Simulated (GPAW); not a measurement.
# Au (Fm-3m) in GPAW: notebook

One crystal, Au, is run at these levels: MS2, WC, BEEF-vdW, PBE; tasks: band structure, equation of state.

Program: GPAW 26.7.0. These are calculated values, not measurements. Logs are shortened: lines on timing, memory, paths and dates and some standing lists are left out, and cuts for length are marked. The log counts tension as positive stress, the text compression.

**Experimental background.**

“Exploring toroidal anvil profiles for larger sample volumes above 4 Mbar”, 2024, pmc:11102561 quotes, for a bulk crystal of Au: bulk modulus 167 GPa.

The results are compared with them further down.

## 1. Starting point

The structure is cubic, space group Fm-3m (No. 225). The conventional cell has a = 4.070 Å, b = 4.070 Å, c = 4.070 Å, α = 90.00°, β = 90.00°, γ = 90.00°. Around Au (site symmetry m-3m) lie 12 Au at 2.88 Å.

## 2. Band structure, MS2, spin-orbit coupling, no magnetisation

Contents of run.py:

```python
import numpy as np
from ase.dft.bandgap import bandgap
from ase.io import read, write
from ase.units import GPa
from gpaw import GPAW, PW
from gpaw.spinorbit import soc_eigenstates

atoms = read('Au.cif')

calc = GPAW(mode=PW(600),
            xc='MGGA_X_MS2+GGA_C_REGTPSS',
            kpts={'size': (11, 11, 11), 'gamma': True},
            occupations={'name': 'fermi-dirac', 'width': 0.05},
            nbands=14,
            convergence={'density': 1e-05, 'energy': 1e-05},
            maxiter=150,
            txt='gpaw.txt')
atoms.calc = calc
energy = atoms.get_potential_energy()
forces = atoms.get_forces()
stress = atoms.get_stress()
calc.write('gs.gpw')
write('result.traj', atoms)
print(f'Energy: {energy:.6f} eV')
print('Forces (eV/A):')
print(forces.round(4))
print('Stress (GPa):', (stress / GPa).round(3))
print('Fermi level:', round(calc.get_fermi_level(), 4), 'eV')
print(f'Gap: {bandgap(calc)[0]:.4f} eV, direct: {bandgap(calc, direct=True)[0]:.4f} eV')

path = atoms.cell.bandpath('GXWKGLUWLK,UX', npoints=80, eps=1e-4)
bs_calc = calc.fixed_density(kpts=path, symmetry='off', nbands=21,
                             convergence={'bands': 'CBM+6.0', 'eigenstates': 1e-6}, txt='bands.txt')
bs = bs_calc.band_structure()
bs.write('bs.json')
print(f'Gap on the path: {bandgap(bs_calc)[0]:.4f} eV')

soc = soc_eigenstates(bs_calc, theta=0, phi=0, ignore_xc_potential=True)
np.savetxt('soc_bands.dat', soc.eigenvalues(), fmt='%.4f')
mesh = soc_eigenstates('gs.gpw', theta=0, phi=0, ignore_xc_potential=True)
np.savetxt('soc_mesh.dat', mesh.eigenvalues(), fmt='%.4f')
print('Fermi level with spin-orbit coupling:', round(mesh.fermi_level, 4), 'eV')
```

Contents of Au.cif:

```cif
data_Au
_cell_length_a 2.87792460
_cell_length_b 2.87792460
_cell_length_c 2.87792460
_cell_angle_alpha 60.00000000
_cell_angle_beta 60.00000000
_cell_angle_gamma 60.00000000
_space_group_name_H-M_alt 'P1'
_space_group_name_Hall 'P 1'
_space_group_IT_number 1
loop_
_space_group_symop_operation_xyz
'x,y,z'
loop_
_atom_site_label
_atom_site_type_symbol
_atom_site_symmetry_multiplicity
_atom_site_Wyckoff_symbol
_atom_site_fract_x
_atom_site_fract_y
_atom_site_fract_z
_atom_site_occupancy
Au1 Au 1 a 0.0000000000 0.0000000000 0.0000000000 1
```

Potentials or basis: GPAW PAW data sets (gpaw-data 1.2.1), pw.

Command:

```sh
OMP_NUM_THREADS=1 python run.py
```

gpaw.txt:

```text
__  _  _
 | _ |_)|_||  |
 |__||  | ||/\| - 26.7.0

Input parameters:
  mode=PW(ecut=600.0),
  convergence={'density': 1e-05, 'energy': 1e-05},
  kpts=MonkhorstPack(size=(11, 11, 11), gamma=True),
  maxiter=150,
  nbands=14,
  occupations=Occupations(name='fermi-dirac', width=0.05),
  xc=XC(name='MGGA_X_MS2+GGA_C_REGTPSS')

Diagonalizing LCAO Hamiltonian
Converting LCAO to pw mode

       Au

Atoms  # Å, Bohr magnetons
|   | symbol |        x |        y |        z |    initial magnetic moments |
|---|--------|----------|----------|----------|-----------------------------|
| 0 |     Au | 0.000000 | 0.000000 | 0.000000 | ( 0.0000,  0.0000,  0.0000) |

Unit cell  # Å
| periodic |        x |        y |        z |  lengths |    angles |
|----------|----------|----------|----------|----------|-----------|
|      yes | 2.877925 | 0.000000 | 0.000000 | 2.877925 | 60.000000 |
|      yes | 1.438962 | 2.492356 | 0.000000 | 2.877925 | 60.000000 |
|      yes | 1.438962 | 0.830785 | 2.349816 | 2.877925 | 60.000000 |

Number of symmetries: 48
Symmetry operations  # r_c * U_cc + t_c -> r_c
|    | kind |            matrix            |
|----|------|------------------------------|
|  0 |  σ   |  1, 0, 0,  1, 0,-1,  1,-1, 0 |
|  1 |  C2  |  1, 0, 0,  1,-1, 0,  1, 0,-1 |
|  2 |  E   |  1, 0, 0,  0, 1, 0,  0, 0, 1 |
|  3 |  σ   |  1, 0, 0,  0, 0, 1,  0, 1, 0 |
|  4 |  C4  |  1, 0,-1,  1, 0, 0,  1,-1, 0 |
|  5 |  S6  |  1, 0,-1,  1,-1, 0,  1, 0, 0 |
|  6 |  σ   |  1, 0,-1,  0, 1,-1,  0, 0,-1 |
|  7 |  C3  |  1, 0,-1,  0, 0,-1,  0, 1,-1 |
|  8 |  S6  |  1,-1, 0,  1, 0, 0,  1, 0,-1 |
|  9 |  C4  |  1,-1, 0,  1, 0,-1,  1, 0, 0 |
| 10 |  C3  |  1,-1, 0,  0,-1, 1,  0,-1, 0 |
| 11 |  σ   |  1,-1, 0,  0,-1, 0,  0,-1, 1 |
| 12 |  σ   |  0, 1, 0,  1, 0, 0,  0, 0, 1 |
| 13 |  C4  |  0, 1, 0,  0, 1,-1, -1, 1, 0 |
| 14 |  C3  |  0, 1, 0,  0, 0, 1,  1, 0, 0 |
| 15 |  S6  |  0, 1, 0, -1, 1, 0,  0, 1,-1 |
| 16 |  C2  |  0, 1,-1,  1, 0,-1,  0, 0,-1 |
| 17 |  σ   |  0, 1,-1,  0, 1, 0, -1, 1, 0 |
| 18 |  S4  |  0, 1,-1,  0, 0,-1,  1, 0,-1 |
| 19 |  C4  |  0, 1,-1, -1, 1, 0,  0, 1, 0 |
| 20 |  C3  |  0, 0, 1,  1, 0, 0,  0, 1, 0 |
| 21 |  σ   |  0, 0, 1,  0, 1, 0,  1, 0, 0 |
| 22 |  S6  |  0, 0, 1,  0,-1, 1, -1, 0, 1 |
| 23 |  C4  |  0, 0, 1, -1, 0, 1,  0,-1, 1 |
| 24 |  S4  |  0, 0,-1,  1, 0,-1,  0, 1,-1 |
| 25 |  C3  |  0, 0,-1,  0, 1,-1,  1, 0,-1 |
| 26 |  C2  |  0, 0,-1,  0,-1, 0, -1, 0, 0 |
| 27 |  S6  |  0, 0,-1, -1, 0, 0,  0,-1, 0 |
| 28 |  S4  |  0,-1, 1,  1,-1, 0,  0,-1, 0 |
| 29 |  C4  |  0,-1, 1,  0, 0, 1, -1, 0, 1 |
| 30 |  C2  |  0,-1, 1,  0,-1, 0,  1,-1, 0 |
| 31 |  σ   |  0,-1, 1, -1, 0, 1,  0, 0, 1 |
| 32 |  C3  |  0,-1, 0,  1,-1, 0,  0,-1, 1 |
| 33 |  S6  |  0,-1, 0,  0, 0,-1, -1, 0, 0 |
| 34 |  S4  |  0,-1, 0,  0,-1, 1,  1,-1, 0 |
| 35 |  C2  |  0,-1, 0, -1, 0, 0,  0, 0,-1 |
| 36 |  C2  | -1, 1, 0,  0, 1, 0,  0, 1,-1 |
| 37 |  S6  | -1, 1, 0,  0, 1,-1,  0, 1, 0 |
| 38 |  S4  | -1, 1, 0, -1, 0, 1, -1, 0, 0 |
| 39 |  C3  | -1, 1, 0, -1, 0, 0, -1, 0, 1 |
| 40 |  S6  | -1, 0, 1,  0, 0, 1,  0,-1, 1 |
| 41 |  C2  | -1, 0, 1,  0,-1, 1,  0, 0, 1 |
| 42 |  C3  | -1, 0, 1, -1, 1, 0, -1, 0, 0 |
| 43 |  S4  | -1, 0, 1, -1, 0, 0, -1, 1, 0 |
| 44 |  C2  | -1, 0, 0,  0, 0,-1,  0,-1, 0 |
| 45 |  i   | -1, 0, 0,  0,-1, 0,  0, 0,-1 |
| 46 |  σ   | -1, 0, 0, -1, 1, 0, -1, 0, 1 |
| 47 |  C2  | -1, 0, 0, -1, 0, 1, -1, 1, 0 |

BZ-sampling:
  Number of BZ points: 1331
  Number of IBZ points: 56

  Monkhorst-Pack size: [11, 11, 11]
  Monkhorst-Pack shift: [0, 0, 0]

K-points  # in reciprocal-cell coordinates
|     |                                coordinates |     weight |
|-----|--------------------------------------------|------------|
|   0 | (  0.00000000,   0.00000000,   0.00000000) | 0.00075131 |
|   1 | (  0.09090909,   0.09090909,   0.00000000) | 0.00450789 |
|   2 | (  0.09090909,   0.09090909,   0.09090909) | 0.00601052 |
|   3 | (  0.18181818,   0.09090909,   0.09090909) | 0.00901578 |
|   4 | (  0.18181818,   0.18181818,   0.00000000) | 0.00450789 |
|   5 | (  0.18181818,   0.18181818,   0.09090909) | 0.01803156 |
|   6 | (  0.18181818,   0.18181818,   0.18181818) | 0.00601052 |
|   7 | (  0.27272727,   0.18181818,   0.09090909) | 0.01803156 |
|   8 | (  0.27272727,   0.18181818,   0.18181818) | 0.01803156 |
|   9 | (  0.27272727,   0.27272727,   0.00000000) | 0.00450789 |
| ... |                                            |            |
|  55 | (  0.45454545,   0.45454545,   0.45454545) | 0.00601052 |

Plane wave coefficients: 572
Cutoff: 600.0 eV

Spin-components: 1 (collinear spins)
Bands:           14
Projectors:      6
Spin-degeneracy: 2
Datatype:        complex128

Parallelization:
  kpt:    1
  domain: 1
  band:   1

Density:
  Valence electrons: 11.0
  Components: 1
  Grid points: [18 18 18]
  Charge: 0.0  # |e|

Potential:
  Grid points: [18 18 18]

species:
  Au:
    name:    Gold
    Z:       79.0
    valence: 11
    core:    68
    charge:  0.0  # [|e|]
    compensation charges:
      type: gauss
      rc: 0.42  # [Å]
      lmax: 2
    cutoffs:
      filter: 2.33  # [Å]
      core: 2.81  # [Å]
    projectors
    | kind |    occ | energy [eV] | rcut [Å] |
    |------|--------|-------------|----------|
    |   6s |  1.000 |      -5.728 |    1.323 |
    |   6p |  0.000 |      -0.775 |    1.323 |
    |   5d | 10.000 |      -6.891 |    1.323 |
    |    s |        |      21.484 |    1.323 |
    |    p |        |      26.436 |    1.323 |
    |    d |        |      20.321 |    1.323 |

    Using partial waves for Au as LCAO basis

Reference energy: -516598.271109  # eV

eigensolver:
  PPCG
  Converge bands: occupied
  niter=2

density mixing:
  MSR1-Mixer
  Pratt-step length: 0.05
  Maximum mixing coefficient: 0.75
  Old densities: 10
  SVD Regularization: 0.005
  Good broyden scale: 1.0
  Trust region scale: 1.0
  Backstep threshold: 4.0
  History deletion threshold: 6.0
  Fourier metric: weight=20.0, sigma=0.015

occupation numbers:
  Fermi-Dirac:
    width: 0.0500  # eV

poisson solver:
  ecut: 4800.0  # eV

xc functional:
  name: MGGA_X_MS2+GGA_C_REGTPSS with 2 nearest neighbor stencil

convergence criteria:
- Maximum integral of absolute [dens]ity change: 1e-05 electrons / valence electron
- Maximum [total energy] change in last 3 cyles: 1e-05 eV / valence electron
- Maximum integral of absolute [eigenst]ate change: 4e-08 eV^2 / valence electron
maximum number of iterations: 150

SCF iterations
|iter     | |      energy | eigst |  dens |
|---------|-|-------------|-------|-------|
|iter:   1| |   22.810452 | +0.33 |       |
|iter:   2| |   29.429033 | -0.45 | -0.79 |
|iter:   3| |   29.473105 | -3.09 | -1.17 |
|iter:   4| |   29.557618 | -3.16 | -1.24 |
|iter:   5| |   29.596822 | -3.13 | -1.45 |
|iter:   6| |   29.599339 | -3.93 | -1.89 |
|iter:   7| |   29.597746 | -4.31 | -2.30 |
|iter:   8| |   29.599696 | -4.45 | -2.21 |
|iter:   9| |   29.599824 | -5.36 | -2.79 |
|iter:  10| |   29.599825 | -6.78 | -3.68 |
|iter:  11| |   29.599826c| -7.41c| -4.20 |
|iter:  12| |   29.599826c| -8.96c| -5.74c|

Converged in 12 steps
Energy contributions relative to reference atoms: (reference = -516598.271109)

Energy contributions:
  Kinetic:          -8.246998
  Coulomb:           6.939950
  Zero:              0.163002
  External:          0.000000
  Xc:               30.744870
  Entropy:          -0.001997
  Spinorbit:         0.000000
  ----------------------------
  Free energy:      29.598827
  Extrapolated:     29.599826

dipole moment: (-19.666500, -11.354459, -8.028815)  # |e|*Ang

Fermi level: 9.947
Eigenvalues  # (at kpt = [0.000, 0.000, 0.000])
| band index |      eig [eV] | occ [0-2] |
|------------|---------------|-----------|
|          0 |        -0.109 |     2.000 |
|          1 |         5.193 |     2.000 |
|          2 |         5.193 |     2.000 |
|          3 |         5.193 |     2.000 |
|          4 |         6.722 |     2.000 |
|          5 |         6.722 |     2.000 |
|          6 |        25.801 |     0.000 |
|          7 |        29.713 |     0.000 |
|          8 |        29.713 |     0.000 |
|          9 |        29.713 |     0.000 |
|         10 |        33.723 |     0.000 |
|         11 |        38.125 |     0.000 |
|         12 |        38.125 |     0.000 |
|         13 |        38.125 |     0.000 |

No gap
No difference between direct/indirect transitions

Forces  # eV/Ang
|        x |       y |       z |
|----------|---------|---------|
| -0.00000 | 0.00000 | 0.00000 |  # Au   0

Stress tensor  # eV/Ang^3
|         x |         y |         z |
|-----------|-----------|-----------|
| -0.021417 |  0.000000 | -0.000000 |
|  0.000000 | -0.021417 | -0.000000 |
| -0.000000 | -0.000000 | -0.021417 |

# Writing to gs.gpw (mode='')
```

stdout:

```text
Energy: 29.599826 eV
Forces (eV/A):
[[-0.  0.  0.]]
Stress (GPa): [-3.431 -3.431 -3.431 -0.    -0.     0.   ]
Fermi level: 9.9472 eV
Gap: 0.0000 eV, direct: 0.0000 eV
Gap on the path: 0.0000 eV
Fermi level with spin-orbit coupling: 9.9924 eV
```

bands.txt:

```text
Diagonalizing LCAO Hamiltonian
Converting LCAO to pw mode
convergence criteria:
- Maximum integral of absolute [eigenst]ate change: 1e-06 eV^2 / valence electron
maximum number of iterations: 150

SCF iterations
|iter     | |      energy | eigst |  dens |
|---------|-|-------------|-------|-------|
[... 84 lines left out ...]
         [0.41666667, 0.41666667, 0.66666667],
         [0.40277778, 0.40277778, 0.69444444],
         [0.38888889, 0.38888889, 0.72222222],
         [0.375     , 0.375     , 0.75      ],
         [0.625     , 0.25      , 0.625     ],
         [0.59375   , 0.1875    , 0.59375   ],
         [0.5625    , 0.125     , 0.5625    ],
         [0.53125   , 0.0625    , 0.53125   ],
         [0.5       , 0.        , 0.5       ]])),
  maxiter=150,
  nbands=21,
  occupations=Occupations(name='fermi-dirac', width=0.05),
  symmetry=Symmetry(point_group=False, time_reversal=False),
  xc=XC(name='MGGA_X_MS2+GGA_C_REGTPSS')
```

It took 68 s on 1 thread of AMD EPYC 7R13 (Zen 3), shared host; peak memory 0.33 GiB.

What came out:

| Quantity | Value |
| --- | --- |
| Free energy | 29.5988 eV |
| Pressure | 3.4 GPa |
| Band gap along the path | none (metal or under the smearing width) |

Levels at the corners of the path, in eV from the Fermi level:
| point | band 8 | band 9 | band 10 | band 11 | band 12 | band 13 |
| --- | --- | --- | --- | --- | --- | --- |
| Γ | -4.19 | -2.97 | -2.97 | -2.97 | -2.97 | 15.81 |
| X | -2.04 | -0.96 | -0.96 | 0.56 | 0.56 | 6.06 |
| W | -3.21 | -1.57 | -1.57 | 5.02 | 5.02 | 5.35 |
| K | -2.98 | -1.88 | -1.88 | 3.85 | 3.86 | 4.68 |
| Γ | -4.19 | -2.97 | -2.97 | -2.97 | -2.97 | 15.81 |
| L | -2.31 | -1.57 | -1.57 | -1.35 | -1.35 | 3.32 |
| U | -2.98 | -1.88 | -1.88 | 3.85 | 3.86 | 4.68 |
| W | -3.21 | -1.57 | -1.57 | 5.02 | 5.02 | 5.35 |
| L | -2.31 | -1.57 | -1.57 | -1.35 | -1.35 | 3.32 |
| K | -2.98 | -1.88 | -1.88 | 3.85 | 3.86 | 4.68 |
| U | -2.98 | -1.88 | -1.88 | 3.85 | 3.86 | 4.68 |
| X | -2.04 | -0.96 | -0.96 | 0.56 | 0.56 | 6.06 |

Caveat: with this Au data set, volumes or pressures lay over 1.5 % or 2 GPa off other programs in two to four cells of ten; spin-orbit coupling was added after a scalar SCF, so levels and gaps hold it while energy, forces, pressure and moments don't; this program's spin-orbit splittings come out too wide for heavy elements; the PAW data sets were made with another functional, which shifts forces and pressure a little.

## 3. Equation of state, WC

Contents of run.py:

```python
from ase.eos import EquationOfState
from ase.io import Trajectory
from ase.spacegroup import crystal
from ase.units import GPa
from gpaw import GPAW, PW, setup_paths

setup_paths.insert(0, '.')

# Au 4a
atoms = crystal(['Au'],
                basis=[[0.0, 0.0, 0.0]],
                spacegroup=225, setting=1,  # Fm-3m
                cellpar=[4.07, 4.07, 4.07, 90.0, 90.0, 90.0],
                primitive_cell=True)

traj = Trajectory('eos.traj', 'w')
volumes, energies = [], []
for x in [0.94, 0.96, 0.98, 1.0, 1.02, 1.04, 1.06]:
    a = atoms.copy()
    a.set_cell(atoms.cell * x**(1 / 3), scale_atoms=True)
    calc = GPAW(mode=PW(600),
                xc='WC',
                kpts={'size': (11, 11, 11), 'gamma': True},
                occupations={'name': 'fermi-dirac', 'width': 0.05},
                nbands=14,
                convergence={'density': 1e-05, 'energy': 1e-05},
                maxiter=150,
                txt=f'eos-{x:.2f}.txt')
    a.calc = calc
    energies.append(a.get_potential_energy(force_consistent=True))
    volumes.append(a.get_volume())
    p = -a.get_stress()[:3].mean() / GPa
    calc.write(f'eos-{x:.2f}.gpw')
    traj.write(a)
    print(f'{x:.2f} {volumes[-1]:10.4f} A^3 {energies[-1]:14.6f} eV {p:9.3f} GPa', flush=True)

v0, e0, B = EquationOfState(volumes, energies, eos='birchmurnaghan').fit()
print(f'V0 = {v0:.4f} A^3, E0 = {e0:.6f} eV, B0 = {B / GPa:.2f} GPa')
```

Potentials or basis: PAW data sets generated in the run's folder for this functional, pw.

Command:

```sh
gpaw-setup -f WC Au
OMP_NUM_THREADS=1 python run.py
```

It took 70 s on 1 thread of AMD EPYC 7R13 (Zen 3), shared host; peak memory 0.19 GiB.

It converged, with:

- Equilibrium volume: 17.43 Å³/atom
- Bulk modulus: 171 GPa
- Pressure derivative of the bulk modulus: 5.8

Energy against volume, from the lowest point:
```csv
volume (Å³/atom),energy (meV/atom)
15.843,95.35
16.181,56.25
16.518,28.48
16.855,10.63
17.192,1.49
17.529,0.00
17.866,5.20
```

Caveat: with this Au data set, volumes or pressures lay over 1.5 % or 2 GPa off other programs in two to four cells of ten. Spin-orbit coupling is left out, which matters for the levels of Au.

## 4. Equation of state, BEEF-vdW

Contents of run.py:

```python
from ase.eos import EquationOfState
from ase.io import Trajectory, read
from ase.units import GPa
from gpaw import GPAW, PW

atoms = read('Au.cif')

traj = Trajectory('eos.traj', 'w')
volumes, energies = [], []
for x in [0.94, 0.96, 0.98, 1.0, 1.02, 1.04, 1.06]:
    a = atoms.copy()
    a.set_cell(atoms.cell * x**(1 / 3), scale_atoms=True)
    calc = GPAW(mode=PW(600),
                xc={'name': 'BEEF-vdW', 'backend': 'libvdwxc'},
                kpts={'size': (11, 11, 11), 'gamma': True},
                occupations={'name': 'fermi-dirac', 'width': 0.05},
                nbands=14,
                convergence={'density': 1e-05, 'energy': 1e-05},
                maxiter=150,
                txt=f'eos-{x:.2f}.txt')
    a.calc = calc
    energies.append(a.get_potential_energy(force_consistent=True))
    volumes.append(a.get_volume())
    calc.write(f'eos-{x:.2f}.gpw')
    traj.write(a)
    print(f'{x:.2f} {volumes[-1]:10.4f} A^3 {energies[-1]:14.6f} eV', flush=True)

v0, e0, B = EquationOfState(volumes, energies, eos='birchmurnaghan').fit()
print(f'V0 = {v0:.4f} A^3, E0 = {e0:.6f} eV, B0 = {B / GPa:.2f} GPa')
```

Au.cif is that of step 2.

Potentials or basis: GPAW PAW data sets (gpaw-data 1.2.1), pw.

Command:

```sh
OMP_NUM_THREADS=1 python run.py
```

Run time: 67 s. Hardware: 1 thread of AMD EPYC 7R13 (Zen 3), shared host; peak memory 0.21 GiB.

Results (log left out):

```
Equilibrium volume : 19.20 Å³/atom (rough: see the caveat)
Bulk modulus       : 102 GPa (rough)
```

Energy against volume, from the lowest point:
```tsv
volume (Å³/atom)	energy (meV/atom)
15.843	268.57
16.181	197.92
16.518	139.50
16.855	91.68
17.192	53.19
17.529	22.96
17.866	0.00
```

Caveat: with this Au data set, volumes or pressures lay over 1.5 % or 2 GPa off other programs in two to four cells of ten; the minimum lies near or beyond the end of the volumes run; the PAW data sets were made with another functional, which shifts forces and pressure a little.

## 5. Equation of state, PBE

Edit run.py of step 4 so:

```diff
@@ -1,7 +1,13 @@
 from ase.eos import EquationOfState
-from ase.io import Trajectory, read
+from ase.io import Trajectory
+from ase.spacegroup import crystal
 from ase.units import GPa
-from gpaw import GPAW, PW
+from gpaw import GPAW
 
-atoms = read('Au.cif')
+# Au 4a
+atoms = crystal(['Au'],
+                basis=[[0.0, 0.0, 0.0]],
+                spacegroup=225, setting=1,  # Fm-3m
+                cellpar=[4.07, 4.07, 4.07, 90.0, 90.0, 90.0],
+                primitive_cell=True)
 
@@ -12,4 +18,5 @@
     a.set_cell(atoms.cell * x**(1 / 3), scale_atoms=True)
-    calc = GPAW(mode=PW(600),
-                xc={'name': 'BEEF-vdW', 'backend': 'libvdwxc'},
+    calc = GPAW(mode='fd',
+                h=0.16,
+                xc='PBE',
                 kpts={'size': (11, 11, 11), 'gamma': True},
```

Potentials or basis: GPAW PAW data sets (gpaw-data 1.2.1), fd.

Command:

```sh
OMP_NUM_THREADS=1 python run.py
```

Run time: 5 min. Hardware: 1 thread of AMD EPYC 7R13 (Zen 3), shared host; peak memory 0.64 GiB.

The run converged. Its results:

- Equilibrium volume: 18.20 Å³/atom (rough: see the caveat)
- Bulk modulus: 136 GPa (rough)

Energy against volume, from the lowest point:
```tsv
volume (Å³/atom)	energy (meV/atom)
15.843	180.77
16.181	125.22
16.518	81.53
16.855	48.47
17.192	24.70
17.529	8.88
17.866	0.00
```

Caveat: with this Au data set, volumes or pressures lay over 1.5 % or 2 GPa off other programs in two to four cells of ten; the real-space grid adds noise to forces; the minimum lies near or beyond the end of the volumes run. The run has no spin-orbit coupling, so splittings on Au are missing.

## 6. Comparison with measurements

Step 3. A measured bulk modulus of Au is 167 GPa (quoted in “Exploring toroidal anvil profiles for larger sample volumes above 4 Mbar”, 2024, pmc:11102561); the calculated 171 GPa misses it by +2.3 %. The fit is for a static lattice scaled at fixed shape and fixed fractional positions.
